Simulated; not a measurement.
**ZrO2: the cell at several levels of theory**

The task here is to estimate one member of a computed series from the others.

Program: an electronic-structure code. PAW datasets, plane waves, zero pressure. Calculated at 0 K for a non-magnetic cell.

### The cell

Space group P2_1/c (No. 14), monoclinic; a = 5.149 Å, b = 5.202 Å, c = 5.323 Å, β = 99.2° in the conventional setting, 11.73 Å³ an atom. Near Zr stand 7 O at 2.05–2.27 Å; near O stand 4 Zr at 2.15–2.27 Å; near O stand 3 Zr at 2.05–2.16 Å.

Structure file:

```xyz
12
Lattice="5.1487 0.0000 0.0000 0.0000 5.2023 0.0000 -0.8478 0.0000 5.2552" Properties=species:S:1:pos:R:3 pbc="T T T"
Zr    1.2449    0.2065    1.0983
Zr    3.4799    2.8077    1.5293
Zr    3.0560    4.9958    4.1568
Zr    0.8210    2.3946    3.7259
O     1.9055    3.9324    2.5183
O     2.8193    1.3313    0.1093
O     2.3954    1.2699    2.7369
O     1.4816    3.8710    5.1459
O     0.0637    1.7246    1.8199
O     4.6611    4.3257    0.8077
O     4.2372    3.4777    3.4353
O    -0.3601    0.8766    4.4474
```

The first run:

input.yaml

```yaml
crystal:
  lattice:
    - [5.1487, 0.0, 0.0]
    - [0.0, 5.2023, 0.0]
    - [-0.8477618041, 0.0, 5.2551587544]
  atoms:
    - { symbol: Zr, position: [0.2762, 0.0397, 0.209] }
    - { symbol: Zr, position: [0.7238, 0.5397, 0.291] }
    - { symbol: Zr, position: [0.7238, 0.9603, 0.791] }
    - { symbol: Zr, position: [0.2762, 0.4603, 0.709] }
    - { symbol: O, position: [0.449, 0.7559, 0.4792] }
    - { symbol: O, position: [0.551, 0.2559, 0.0208] }
    - { symbol: O, position: [0.551, 0.2441, 0.5208] }
    - { symbol: O, position: [0.449, 0.7441, 0.9792] }
    - { symbol: O, position: [0.0694, 0.3315, 0.3463] }
    - { symbol: O, position: [0.9306, 0.8315, 0.1537] }
    - { symbol: O, position: [0.9306, 0.6685, 0.6537] }
    - { symbol: O, position: [0.0694, 0.1685, 0.8463] }
kpoints:
  mp_grid: { grid: [4, 4, 4] }
hamiltonian:
  xc: pbe
scf:
  occupations: { method: fermi_dirac, width: 0.02 }
relax:
  f_tol: 0.005
  cell: {}
```

The run is started by

```bash
> dft run input.yaml --threads 4 --pin off --max-ram 7372MiB --backend cpu --events-out ev --progress --plain --runs-dir out
```

Steps of the session up to this table: Relaxing with PBE; Relaxing with r2SCAN; PBEsol: cell and atoms; Relaxation with LDA.

One table of the session follows, with a row left open; its other results are not shown here.

| level | a (Å) | b (Å) | c (Å) | volume (Å³/atom) |
| --- | --- | --- | --- | --- |
| PBE | 5.190 | 5.242 | 5.378 | 12.019 |
| r2SCAN | 5.154 | 5.226 | 5.331 | 11.804 |
| PBEsol | 5.128 | 5.211 | 5.296 | 11.629 |
| LDA | ? | ? | ? | ? |

Q: Estimate the row for LDA from the others.

**Answer.** a (Å): 5.085; b (Å): 5.182; c (Å): 5.240; volume (Å³/atom): 11.346. In the column «a (Å)» it is the lowest.

In words: The first relaxation changed the volume by +2.5 % from the start. LDA gives the smallest cell and PBE the largest; they differ by 5.9 % in volume, a mean of 1.9 % in length.

Wall time of the runs with 12 atoms in the input: PBE relaxation, 35 s; PBEsol relaxation, 36 s; LDA relaxation, 52 s; r2SCAN relaxation, 58 s. They ran on 4 threads of Intel Xeon Platinum 8259CL (Skylake/Cascade Lake). The times give a sense of scale, and aren't a controlled comparison. The hosts were shared, so the times are rough. The program was a development build.
